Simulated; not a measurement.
# CuNiAu (P3m1): a series of runs

The runs below take CuNiAu through single point, equation of state, with LDA.

Everything below comes from runs of the program. Logs are shortened: lines on timing, memory, paths and dates and some standing lists are left out, and cuts for length are marked.

## (1) The crystal as given

The structure is trigonal, space group P3m1 (No. 156). The conventional cell has a = 2.746 Å, b = 2.746 Å, c = 6.341 Å, α = 90.00°, β = 90.00°, γ = 120.00°. Au (site symmetry 3m) is surrounded by 3 Ni at 2.71 Å and 3 Cu at 2.74 Å and 6 Au at 2.75 Å. Around Cu (site symmetry 3m) lie 3 Ni at 2.48 Å and 3 Au at 2.74 Å and 6 Cu at 2.75 Å. Ni (site symmetry 3m) is surrounded by 3 Cu at 2.48 Å and 3 Au at 2.71 Å and 6 Ni at 2.75 Å.

The cell comes from a database or a generator and needn't be the stable form of this composition.

## (2) Single point, LDA, collinear spin, ferromagnetic start, 12.97 Å³/atom (volume scaled by 0.94)

Input file input.yaml:

```yaml
crystal:
  lattice:
    - [2.6897699802, 0.0, 0.0]
    - [-1.3448849901, 2.3294091331, 0.0]
    - [0.0, 0.0, 6.2115350585]
  atoms:
    - { symbol: Au, position: [0.3333333333, 0.6666666667, 0.997856] }
    - { symbol: Cu, position: [0.0, 0.0, 0.350923], spin: 0.6 }
    - { symbol: Ni, position: [0.6666666667, 0.3333333333, 0.651221], spin: 1.0 }
hamiltonian:
  xc: lda
  pseudopotentials: { kind: paw }
magnetization:
  spin_polarized: true
kpoints:
  mp_grid: { grid: [11, 11, 4] }
scf:
  occupations: { method: fermi_dirac, width: 0.05 }
output:
  forces: true
  stress: true
  eigenvalues: true
```

Potentials or basis: built-in PAW.

Launch:

```
dft run input.yaml --threads 2 --pin off --max-ram 5632MiB --backend cpu --events-out ev --progress --plain --runs-dir out
```

Log:

```text
Warning: RAYON_NUM_THREADS=2 ignored (pool sized by the plan → 2); use --threads N
Engine: dft, x86_64-unknown-linux-gnu
Pseudopotentials: kind: paw
Pseudopotential: Au, paw, valence charge 19, recommended cutoff 420 eV (normal), Au.paw
Pseudopotential: Cu, paw, valence charge 19, recommended cutoff 420 eV (normal), Cu.paw
Pseudopotential: Ni, paw, valence charge 18, recommended cutoff 420 eV (normal), Ni.paw
Functional definition: SPW92
  exchange = slater_x
  correlation = pw_c
Crystal: 3 atoms, lattice volume = 38.919 Å³
Basis set: ecut = 420 eV, 759 PW (Γ)
Bands: 35, of which v1, the nominal top of the filled ones, is band 28 counted from 1 (27 counted from 0)
Symmetry: 6 space group operations
Space group: P3m1 (ITA 156), of the structure as read, at distance tolerance 3.4e-5 Å
Magnetic group: BNS 156.49 (UNI 1279), of the structure as read, at distance tolerance 3.4e-5 Å
k-points: 58 of 484 (time reversal used)
Non-local potential: Au, projectors of the file, l = 0: 3, l = 1: 2, l = 2: 2, l = 3: 1
Non-local potential: Cu, projectors of the file, l = 0: 3, l = 1: 2, l = 2: 3, l = 3: 1
Non-local potential: Ni, projectors of the file, l = 0: 3, l = 1: 2, l = 2: 3, l = 3: 1
PAW form: soft (Blöchl's): semilocal exchange-correlation on the pseudo side does not see the compensation charge
PAW frozen core: Au, regenerated for the run's functional, and the local potential with it (the file was generated under x = pbe(κ = 0.804, μ = 0.2195149727645171), c = pbe(β = 0.06672455060314922))
PAW frozen core: Cu, regenerated for the run's functional, and the local potential with it (the file was generated under x = pbe(κ = 0.804, μ = 0.2195149727645171), c = pbe(β = 0.06672455060314922))
PAW frozen core: Ni, regenerated for the run's functional, and the local potential with it (the file was generated under x = pbe(κ = 0.804, μ = 0.2195149727645171), c = pbe(β = 0.06672455060314922))
PAW one-centre angular grid: Au, 590 points (default); XC on 64 Gauss nodes
PAW one-centre angular grid: Cu, 590 points (default); XC on 64 Gauss nodes
PAW one-centre angular grid: Ni, 590 points (default); XC on 64 Gauss nodes
[... 24 lines left out ...]
WARN: the starting moments were not kept: the SCF closed with an absolute magnetisation of 5.0e-6 μB, where they sum to 1.6 μB in size (2 sites). That is at most 0.1 of that sum. Measured as dr2_m measures the in/out step, that magnetisation stands 5.3e-11 eV from none, at or under the dr2_threshold of 1.0e-7 eV: it is no larger than a step whose dr2_m would equal this threshold. The system may hold no moment; this SCF shows only that its start led to no more than that. To try another start: raise the starting moments (crystal.atoms[].spin, magnetization.per_species, magnetization.initial_magnetization, or on a non-collinear deck that types none of these the spinor_matrix: blocks that start its atoms; where the total moment is fixed, keep their sum and leave initial_magnetization as it is; typed ones take the place of any that the run laid by itself, positive ones on a crystal's lanthanoids without a Hubbard term where scf.initial_density.shell_occupations: [] is typed) or, if the notice of its spin-set hold's release reads "site moments contracting" or "site moments show no strong build", lengthen the hold (scf.mixing.spin_hold: { on: { confirm: 4 } }). Each may lead to a state that holds a moment. A second SCF, from the converged charge density, with the starting moments and any scf.initial_density.shell_occupations laid on it anew, would have followed, and was not run: the deck does not ask for one (magnetization.retry_lost_moments is false, the default). To let it run, set magnetization.retry_lost_moments: true and run the deck again, where that key's refused combinations let it; where memory then withholds it, that run's warning says so.
SCF converged after 16 iterations
Magnetization: -0.0000 μB (28.0000 up, 28.0000 down)
Absolute magnetization: 0.0000 μB (∫|ρ↑−ρ↓|, with the PAW one-centre terms)
Spin contamination: 0.0000 ħ² per cell (⟨S²⟩ above its minimum at these occupations)
Per-site moments (μB) at R_I (Å): [(1.7533973545240276e-7, 1.0950778158297434), (1.4575554863522463e-7, 1.0011952046487615), (-4.152059290999914e-6, 1.0011952046487615)]
Free energy (F): -25193.658624 eV
Harris-Foulkes:  -25193.658624 eV  (|F-HF|=1.27e-10)
Internal energy: -25193.645871 eV  (E = F + TS)
E sigma→0 (E₀):  -25193.652247 eV
Entropy (-TS):   -0.012753 eV (-4.251 meV/atom)
Fermi energy:    18.867778 eV
--- Per-component energies (eV) ---
  E_band       = -820.166374
  E_kinetic    = 1191.365988
  E_local      = -9338.203230  (includes V_loc(G=0)·N_el)
  E_nonlocal   = 1118.416689
  E_hartree    = 4030.744158
  E_xc         = -401.027293
  E_vxc        = -500.888667  (∫ρ·V_xc dr)
  E_paw        = -12583.856103  (= ΣΔE_a)
  E_vpaw       = -1352.346489  (= ΣTr[D̂ρ^β])
  E_aug_tail   = 0.001928  (compensation charges beyond the density's cutoff)
  E_ewald      = -9212.494506
  E_core_change = 1.406498  (= ΣΔE_core)
  E_smearing   = -0.012753  (= −TS)
  E_closure    = 0.000000  (closes the sum)
  Σ components = -25193.658624   (vs F -25193.658624, Δ=0.00e0)
--- Forces (eV/Å), atoms counted from 1 ---
  atom   1  Au     0.00000000     0.00000000     0.01462385
  atom   2  Cu     0.00000000     0.00000000     0.00178417
  atom   3  Ni     0.00000000    -0.00000000    -0.01641052
  max |Σ_I F_I| component: 2.50e-6 eV/Å
--- Stress (GPa, compression-positive) ---
       -2.224017       0.000000       0.000000
        0.000000      -2.224017       0.000000
        0.000000      -0.000000      -3.312239
  P = ⅓ Tr σ = -2.5868 GPa (-25.868 kbar)
--- Band table (eV; the first three rows and the last of 116) ---
  k-point 0 ↑: bands = ["-92.6242", "-87.2199", "-82.9328", "-50.4824", "-50.4007", "-50.4007", "-43.7694", "-43.7300", "-43.7300", "-38.5368", "-38.3787", "-38.3787", "8.6824", "11.2308", "13.7081", "13.7081", "13.7501", "15.0269", "15.5576", "15.5576", "16.1074", "16.3305", "16.3305", "16.8293", "16.8293", "17.4115", "17.7588", "17.7588", "18.4165", "18.4165", "28.8007", "29.5555", "34.3850", "38.8173", "38.8173"]
  k-point 1 ↑: bands = ["-92.6242", "-87.2199", "-82.9328", "-50.4824", "-50.4008", "-50.4008", "-43.7694", "-43.7300", "-43.7300", "-38.5368", "-38.3787", "-38.3787", "8.8189", "11.2016", "12.8522", "13.7088", "13.7088", "15.2885", "15.6031", "15.6031", "16.3312", "16.3312", "16.7174", "16.7174", "16.7823", "17.7772", "17.7772", "17.7991", "18.4693", "18.4693", "25.8974", "32.6830", "34.3628", "38.2948", "38.2948"]
  k-point 2 ↑: bands = ["-92.6242", "-87.2199", "-82.9328", "-50.4824", "-50.4008", "-50.4008", "-43.7694", "-43.7300", "-43.7300", "-38.5368", "-38.3787", "-38.3787", "8.9824", "11.1468", "12.2850", "13.7095", "13.7095", "15.3533", "15.6580", "15.6580", "16.3201", "16.3201", "16.6174", "16.6174", "16.9818", "17.7873", "17.7873", "18.5209", "18.5209", "18.7356", "24.2169", "34.3382", "34.7733", "37.9983", "37.9983"]
  k-point 57 ↓: bands = ["-92.6192", "-87.1939", "-82.9240", "-50.4763", "-50.4373", "-50.4286", "-43.7877", "-43.7738", "-43.7592", "-38.6783", "-38.6059", "-38.4843", "12.6570", "12.9056", "13.4195", "13.8927", "13.9377", "15.4308", "15.5505", "15.9531", "16.1176", "16.4996", "17.4870", "17.7934", "17.8716", "18.0717", "18.4910", "21.6100", "22.3584", "22.7325", "23.2286", "24.8109", "25.5350", "30.1466", "30.1812"]
```

Wall time 12 s (2 threads of AMD EPYC 7R13 (Zen 3), shared host); peak memory 0.44 GiB.

Results:

| Item | Value |
| --- | --- |
| Free energy | -25193.6586 eV |
| Pressure | -2.6 GPa |
| Largest force | 0.016 eV/Å |
| Band gap on the k mesh | none (metal or under the smearing width) |
| Net moment | 0.00 μB per cell |
| Absolute moment | 0.00 μB per cell |

Caveat: the PAW data sets come from PBE, with cores solved anew for the run's functional, which leaves a small shift of forces and pressure; the starting moments weren't kept.

## (3) Single point, LDA, collinear spin, ferromagnetic start, 13.25 Å³/atom (volume scaled by 0.96)

input.yaml: that of step 2 with these lines changed.

```diff
@@ -2,5 +2,5 @@
   lattice:
-    - [2.6897699802, 0.0, 0.0]
-    - [-1.3448849901, 2.3294091331, 0.0]
-    - [0.0, 0.0, 6.2115350585]
+    - [2.7087126464, 0.0, 0.0]
+    - [-1.3543563232, 2.3458139633, 0.0]
+    - [0.0, 0.0, 6.2552797044]
   atoms:
```

Potentials or basis: built-in PAW.

Launch:

```
dft run input.yaml --threads 2 --pin off --max-ram 5632MiB --backend cpu --events-out ev --progress --plain --runs-dir out
```

It took 10 s on 2 threads of AMD EPYC 7R13 (Zen 3), shared host; peak memory 0.46 GiB.

It converged, with:

| Quantity | Value |
| --- | --- |
| Free energy | -25193.6352 eV |
| Pressure | -6.4 GPa |
| Largest force | 0.018 eV/Å |
| Band gap on the k mesh | none (metal or under the smearing width) |
| Net moment | 0.00 μB per cell |
| Absolute moment | 0.00 μB per cell |

Caveat: the PAW data sets come from PBE, with cores solved anew for the run's functional, which leaves a small shift of forces and pressure; the starting moments weren't kept.

## (4) Single point, LDA, collinear spin, ferromagnetic start, 13.52 Å³/atom (volume scaled by 0.98)

input.yaml: that of step 3 with these lines changed.

```diff
@@ -2,5 +2,5 @@
   lattice:
-    - [2.7087126464, 0.0, 0.0]
-    - [-1.3543563232, 2.3458139633, 0.0]
-    - [0.0, 0.0, 6.2552797044]
+    - [2.7273940136, 0.0, 0.0]
+    - [-1.3636970068, 2.3619925019, 0.0]
+    - [0.0, 0.0, 6.2984209277]
   atoms:
```

Launch:

```
dft run input.yaml --threads 2 --pin off --max-ram 5632MiB --backend cpu --events-out ev --progress --plain --runs-dir out
```

Run time: 10 s. Hardware: 2 threads of AMD EPYC 7R13 (Zen 3), shared host; peak memory 0.46 GiB.

Results (log left out):

* Free energy: -25193.5935 eV
* Pressure: -9.7 GPa
* Largest force: 0.034 eV/Å
* Band gap on the k mesh: none (metal or under the smearing width)
* Net moment: 0.00 μB per cell
* Absolute moment: 0.00 μB per cell

Caveat: the PAW data sets come from PBE, with cores solved anew for the run's functional, which leaves a small shift of forces and pressure; the starting moments weren't kept.

## (5) Single point, LDA, collinear spin, ferromagnetic start, 13.80 Å³/atom

input.yaml: that of step 4 with these lines changed.

```diff
@@ -2,5 +2,5 @@
   lattice:
-    - [2.7273940136, 0.0, 0.0]
-    - [-1.3636970068, 2.3619925019, 0.0]
-    - [0.0, 0.0, 6.2984209277]
+    - [2.7458229106, 0.0, 0.0]
+    - [-1.3729114553, 2.3779523948, 0.0]
+    - [0.0, 0.0, 6.3409791168]
   atoms:
@@ -22 +22,5 @@
   eigenvalues: true
+  write_density: true
+  write_potential: true
+  elf: true
+  volumetric_format: npy
```

Launch:

```
dft run input.yaml --threads 2 --pin off --max-ram 5632MiB --backend cpu --events-out ev --progress --plain --runs-dir out
```

Wall time 13 s (2 threads of AMD EPYC 7R13 (Zen 3), shared host); peak memory 0.47 GiB.

It converged, with:

```yaml
Free_energy: -25193.5358 eV
Pressure: -12.6 GPa
Largest_force: 0.051 eV/Å
Band_gap_on_the_k_mesh: none (metal or under the smearing width)
Net_moment: 0.00 μB per cell
Absolute_moment: 0.00 μB per cell
```

Caveat: the PAW data sets come from PBE, with cores solved anew for the run's functional, which leaves a small shift of forces and pressure; the starting moments weren't kept.

## (6) Single point, LDA, collinear spin, ferromagnetic start, 14.08 Å³/atom (volume scaled by 1.02)

input.yaml: that of step 5 with these lines changed.

```diff
@@ -2,5 +2,5 @@
   lattice:
-    - [2.7458229106, 0.0, 0.0]
-    - [-1.3729114553, 2.3779523948, 0.0]
-    - [0.0, 0.0, 6.3409791168]
+    - [2.7640076982, 0.0, 0.0]
+    - [-1.3820038491, 2.3937008829, 0.0]
+    - [0.0, 0.0, 6.3829735798]
   atoms:
@@ -22,5 +22 @@
   eigenvalues: true
-  write_density: true
-  write_potential: true
-  elf: true
-  volumetric_format: npy
```

Potentials or basis: built-in PAW.

Launch:

```
dft run input.yaml --threads 2 --pin off --max-ram 5632MiB --backend cpu --events-out ev --progress --plain --runs-dir out
```

Wall time 14 s (2 threads of AMD EPYC 7R13 (Zen 3), shared host); peak memory 0.43 GiB.

The run converged. Its results:

* Free energy: -25193.4642 eV
* Pressure: -15.1 GPa
* Largest force: 0.066 eV/Å
* Band gap on the k mesh: none (metal or under the smearing width)
* Net moment: 0.00 μB per cell
* Absolute moment: 0.00 μB per cell

Caveat: the PAW data sets come from PBE, with cores solved anew for the run's functional, which leaves a small shift of forces and pressure; the starting moments weren't kept.

## (7) Single point, LDA, collinear spin, ferromagnetic start, 14.35 Å³/atom (volume scaled by 1.04)

input.yaml: that of step 6 with these lines changed.

```diff
@@ -2,5 +2,5 @@
   lattice:
-    - [2.7640076982, 0.0, 0.0]
-    - [-1.3820038491, 2.3937008829, 0.0]
-    - [0.0, 0.0, 6.3829735798]
+    - [2.7819563031, 0.0, 0.0]
+    - [-1.3909781515, 2.4092448306, 0.0]
+    - [0.0, 0.0, 6.4244226216]
   atoms:
```

Launch:

```
dft run input.yaml --threads 2 --pin off --max-ram 5632MiB --backend cpu --events-out ev --progress --plain --runs-dir out
```

Wall time 15 s (2 threads of AMD EPYC 7R13 (Zen 3), shared host); peak memory 0.46 GiB.

The run converged. Its results:

```
Free energy            : -25193.3804 eV
Pressure               : -17.3 GPa
Largest force          : 0.082 eV/Å
Band gap on the k mesh : none (metal or under the smearing width)
Net moment             : 0.00 μB per cell
Absolute moment        : 0.00 μB per cell
```

Caveat: the PAW data sets come from PBE, with cores solved anew for the run's functional, which leaves a small shift of forces and pressure; the starting moments weren't kept.

## (8) Single point, LDA, collinear spin, ferromagnetic start, 14.63 Å³/atom (volume scaled by 1.06)

input.yaml: that of step 7 with these lines changed.

```diff
@@ -2,5 +2,5 @@
   lattice:
-    - [2.7819563031, 0.0, 0.0]
-    - [-1.3909781515, 2.4092448306, 0.0]
-    - [0.0, 0.0, 6.4244226216]
+    - [2.7996762477, 0.0, 0.0]
+    - [-1.3998381239, 2.4245907528, 0.0]
+    - [0.0, 0.0, 6.4653436142]
   atoms:
```

Launch:

```
dft run input.yaml --threads 2 --pin off --max-ram 5632MiB --backend cpu --events-out ev --progress --plain --runs-dir out
```

Run time: 15 s. Hardware: 2 threads of AMD EPYC 7R13 (Zen 3), shared host; peak memory 0.47 GiB.

It converged, with:

| Property | Result |
| --- | --- |
| Free energy | -25193.2861 eV |
| Pressure | -19.2 GPa |
| Largest force | 0.096 eV/Å |
| Band gap on the k mesh | none (metal or under the smearing width) |
| Net moment | 0.00 μB per cell |
| Absolute moment | 0.00 μB per cell |

Caveat: the PAW data sets come from PBE, with cores solved anew for the run's functional, which leaves a small shift of forces and pressure; the starting moments weren't kept.

## (9) Equation of state, LDA, collinear spin, ferromagnetic start

Potentials or basis: built-in PAW.

This step only gathers the single runs of the series.

What came out:

```yaml
Equilibrium_volume: "12.80 Å³/atom (rough: see the caveat)"
Bulk_modulus_at_fixed_shape_and_positions: 204 GPa (rough)
```

Energy against volume, from the lowest point:
| volume (Å³/atom) | energy (meV/atom) |
| --- | --- |
| 12.973 | 0.00 |
| 13.249 | 7.81 |
| 13.525 | 21.71 |
| 13.801 | 40.94 |
| 14.077 | 64.82 |
| 14.353 | 92.74 |
| 14.629 | 124.16 |

Caveat: the minimum lies near or beyond the end of the volumes run; the cell was scaled at fixed shape and fractional positions, which overstates the stiffness of a crystal with free parameters, most of all of layers and chains. Spin-orbit coupling is left out, which matters for the levels of Au.
